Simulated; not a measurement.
**CsCl: how the free axis answers a strain**

CsCl, Fm-3m, a = 6.898 Å. This isn't the usual stable structure of the compound. The program: PBEsol, PAW, 420 eV, Γ-centred 6×6×4 mesh on 4 atoms, Gaussian smearing 0.02 eV; no spin polarisation. Series: uniaxial strain along a, with b, c and atoms relaxed; x is the strain in per cent. The axes a, b, c are those of the computed cell (4.878, 4.878, 6.898 Å), along [1 1 0], [-1 1 0], [0 0 1] of the cell named above. y is the change of c in per cent of 6.898 Å.

```tsv
x (%)	y (%)
-6.0	?
-4.0	0.10
-2.0	0.07
0.0	0.00
2.0	-0.13
4.0	-0.30
6.0	-0.49
```

Task: Fit y = c1 x + c2 x² to the other rows, say what c1 measures, and predict the missing y.

Result: Least squares on the rows shown. y = −0.04868 x − 0.005742 x². So −c1 = 0.049 is Poisson's ratio for this pair of axes. Along b the same runs (not shown) give 0.66. With a term in x³ added, the coefficient of x becomes -0.05289, 9 % more, which shows how far this figure hangs on the form. At x = -6.0 the fit asked for gives 0.09 %. The run gave 0.12 %, so the fit is 0.03 % too low, small in itself but 5 % of the span of the series. The parabola turns at x = -4.2, between the two outer rows, which can neither show nor exclude a turn there.

Cost: 14 of the runs behind this (inputs of 4 atoms) took 6.9 to 26 s of wall time each (median 17 s), on one thread (processor not recorded). Among them: PBEsol single point, 6.9 s; PBEsol cell relaxation (6 runs), 18 to 26 s each. The times give a sense of scale, and aren't a controlled comparison. The program was a development build.
